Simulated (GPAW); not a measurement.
## Ta in GPAW: the effect of target pressure

Crystal: Ta.

```
Ta
1.0
    -1.65128    1.65128    1.65128
     1.65128   -1.65128    1.65128
     1.65128    1.65128   -1.65128
Ta
1
Direct
  0.00000 0.00000 0.00000
```

Alike in all runs:

* Program: GPAW 26.7.0
* Task: relaxation of cell and atoms
* Functional: PBE
* Potentials or basis: GPAW PAW data sets (gpaw-data 1.2.1)
* Cutoff: 600 eV
* Basis: pw
* k mesh: 11 × 11 × 11
* Occupations: fermi-dirac, width 0.05 eV
* Spin: no spin polarisation

Each run relaxes the cell or the atoms first.

Task: One run gave: relaxed volume 16.22 Å³/atom. Which target pressure did it use?
A. 0 GPa
B. 30 GPa
C. 10 GPa
D. 5 GPa
E. 20 GPa

Result: B.

```csv
target pressure,target pressure,relaxed volume (Å³/atom)
0 GPa,-,18.26
2 GPa,2 GPa,18.08
5 GPa,5 GPa,17.82
10 GPa,10 GPa,17.44
20 GPa,20 GPa,16.77
30 GPa,30 GPa,16.22
```

Caveats: the real-space grid changes only in steps as the cell moves.

Time and hardware: 6 timed runs behind this (PBE cell relaxation) took 18 to 29 s of wall time each (median 20 s), on one thread of Intel Xeon Platinum 8488C (Sapphire Rapids). The hosts were shared with other jobs.
